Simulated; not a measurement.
## YCu5 (P6/mmm): electronic heat capacity and spin susceptibility from the density of states

Method: DFT PBE, scalar-relativistic, plane waves, PAW.

Cutoff 420 eV; k points 9×9×10 on the computed 6-atom cell (Γ-centred); Gaussian smearing, width 0.10 eV; no spin polarisation.

Relaxed cell: P6/mmm, a = 5.054 Å, b = 5.054 Å, c = 4.082 Å, α = 90.00°, β = 90.00°, γ = 120.00°, 6 atoms in the primitive cell. Whether it is the stable form of this composition wasn't checked.

The density of states at the Fermi level is 2.927 states/eV in the cell of 6 atoms (1 formula unit; both spins, tetrahedra on a 14×14×15 mesh).

What Sommerfeld coefficient and Pauli susceptibility does this give?

Per formula unit N(E_F) = 2.927 states/eV. γ = (π²/3) k_B² N(E_F) N_A = 2.357 mJ/(mol K²) per state/eV, so γ = 6.9 mJ/(mol K²), a mole of formula units. χ_P = μ_B² N(E_F) N_A = 3.23×10⁻⁵ emu/mol per state/eV gives 9.5×10⁻⁵ emu/mol. This is the bare band result: a measured γ of the same phase is as a rule larger by a factor 1 + λ from phonons and spin fluctuations, the spin part of χ is larger by the Stoner factor, and a measured χ also holds orbital and core terms. N(E_F) at one energy is sensitive to the mesh where the density of states has sharp peaks.

Cost: 1 run of about 1.6 core-minutes, on Intel Xeon 6975P-C (Granite Rapids) (shared hosts).